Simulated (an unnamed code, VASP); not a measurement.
## CaF2: VASP beside the unnamed code

```xyz
3
Lattice="0.0000 2.7552 2.7552 2.7552 0.0000 2.7552 2.7552 2.7552 0.0000" Properties=species:S:1:pos:R:3 pbc="T T T"
Ca    0.0000    0.0000    0.0000
F     1.3776    1.3776    1.3776
F     4.1328    4.1328    4.1328
```

Alike in both runs: functional PBE; k mesh 8 × 8 × 8; occupations gaussian, width 0.02 eV; no spin polarisation.

The unnamed code relaxed the structure, and its values are those at the end. VASP's run is a single point on that final structure, the one shown.

|  | VASP | unnamed code |
| --- | --- | --- |
| version | VASP 6.6.1 | unnamed code |
| potentials or method | VASP PAW PBE potentials, release 64 (Ca_sv, F) | scalar-relativistic, plane waves, PAW |
| plane-wave cutoff (eV) | 520 | 420 |
| valence electrons in the cell | 24 | 24 |

The unnamed code gave:

| Property | Result |
| --- | --- |
| gap on the k mesh at the Fermi level (eV) | 7.14 |
| least direct gap on the mesh (eV) | 7.40 |
| pressure (GPa) | 0.0 |

Task: What did VASP give for the same quantities?

Result: gap on the k mesh at the Fermi level (eV): 7.12; least direct gap on the mesh (eV): 7.37; pressure (GPa): 0.2.

The functional is the same, so the differences come from potentials, cutoffs and numerics.

A k mesh can miss the band edges. PBE gaps usually lie below the measured ones, often by a third to a half.

How long it took:

|  | VASP | unnamed code |
| --- | --- | --- |
| wall time | not given | 2.8 s |
| run on | 1 core | 4 threads |
| processor | AMD EPYC 7R43 (Zen 3) | Arm Neoverse V1 |
| launch command | `mpirun -np 1 vasp_std > vasp.out` | `dft run input.yaml --threads 4 --pin off --max-ram 11264MiB --backend cpu --events-out ev --progress --plain --runs-dir out` |

Each run was timed once on a shared host, so it is rough. The unnamed code's time covers its whole relaxation, of 6 steps. The unnamed code was a development build.
